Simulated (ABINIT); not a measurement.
Here is an ABINIT 10.8.3 (patched build) calculation.

File run.abi:

```
# Pseudopotentials
pp_dirpath "./"
pseudos "S.upf, O.upf, C.upf"

# Structure
acell 3*1.0
rprim
     6.2247371159     3.5938536494     3.8238978106
    -6.2247371159     3.5938536494     3.8238978106
     0.0000000000    -7.1877072991     3.8238978106
ntypat 3
znucl 16 8 6
natom 3
typat 1 2 3
xred
     0.5410040000     0.5410040000     0.5410040000
     0.9914930000     0.9914930000     0.9914930000
     0.7977030000     0.7977030000     0.7977030000

# Plane-wave basis
ecut 37.0

# k points
kptopt 1
ngkpt 5 5 5
nshiftk 1
shiftk 0.0 0.0 0.0

# Exchange and correlation
ixc -116133

# Bands and occupations
nband 12
occopt 3
tsmear 0.05 eV

# SCF cycle
nstep 100
tolvrs 1.0e-10

# Output
iomode 3
prtwf 0
prtden 0
prteig 0
prtebands 0
prtvol 2
```

Potentials or basis: PseudoDojo NC SR PBEsol v0.4.1 standard.

Command:

```bash
$ mpirun --bind-to none -np 4 abinit run.abi > log 2>&1
```

Q: Predict the pressure.

A: -0.9 GPa.

Q: Predict the band gap on the k mesh.

A: 4.94 eV, indirect (least direct gap 5.06 eV).

Stress tensor (GPa, compression positive):
```
-0.27  0.00  0.00
 0.00 -0.27  0.00
 0.00  0.00 -2.24
```

Caveat: an odd mesh through Γ misses points on the zone boundary, where band edges often lie; forces of over 1 eV/Å show positions far from the minimum, so gaps and moduli don't describe the material at rest.

The PBEsol single point behind this (3 atoms in its input) needed 22 s on 4 MPI ranks of Intel Xeon Platinum 8259CL (Skylake/Cascade Lake). The host was shared with other jobs, which can slow a run.
